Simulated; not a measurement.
# Field gradients at the nuclei in SiO2

The cell is a Materials Project structure (computed, not necessarily an observed phase), whose atoms a relaxation with r2SCAN at fixed cell left in place.

```xyz
9
Lattice="4.9150 0.0000 0.0000 -2.4575 4.2565 0.0000 0.0000 0.0000 5.4313" Properties=species:S:1:pos:R:3 pbc="T T T"
Si    1.3051    2.2606    0.0000
Si   -1.1523    1.9959    3.6209
Si    2.3047    0.0000    1.8104
O     0.3073    1.7596    4.2630
O     0.7800    3.6428    0.6421
O    -1.0873    3.1105    2.4525
O     1.3702    1.1459    1.1683
O     3.2374    0.6137    2.9788
O     2.7648    2.4969    4.7892
```

Atom numbers follow the list; atoms alike are taken as one site, whose name carries the number of the first.

The numbers come from a DFT calculation (r2SCAN, plane waves and PAW, scalar-relativistic, 500 eV cutoff, Γ-centred 6×6×5 k-points, Fermi–Dirac smearing 0.01 eV).

V_zz is the principal component of the electric field gradient with the largest magnitude, η = (V_xx − V_yy)/V_zz and C_Q = eQV_zz/h. Directions are in the Cartesian axes of the cell vectors above, for the atom listed; none is given where the gradient is under 0.02 or η is above 0.95.

Question: Which values are expected at the nuclei?

Answer: 

```tsv
site	first atom	first shell	V_zz (10²¹ V/m²)	η	direction of V_zz (x, y, z)
Si	1	4 O at 1.61–1.62 Å	0.79	0.51	0.50 0.87 0.00
O	4	2 Si at 1.61–1.62 Å, angle 143°	9.10	0.20	0.80 0.08 0.60
```

At O V_zz runs parallel to the line that joins its two neighbours (within 1°).

Timing: the run behind this (9 atoms in its input) took 67 s of wall time on one thread of Arm Neoverse V1, with a peak memory of 0.6 GiB. Launch command: `dft run input.yaml --threads 1 --pin off --max-ram 3072MiB --backend cpu --events-out ev --progress --plain --runs-dir out`. The host was shared with other jobs. The program was a development build.
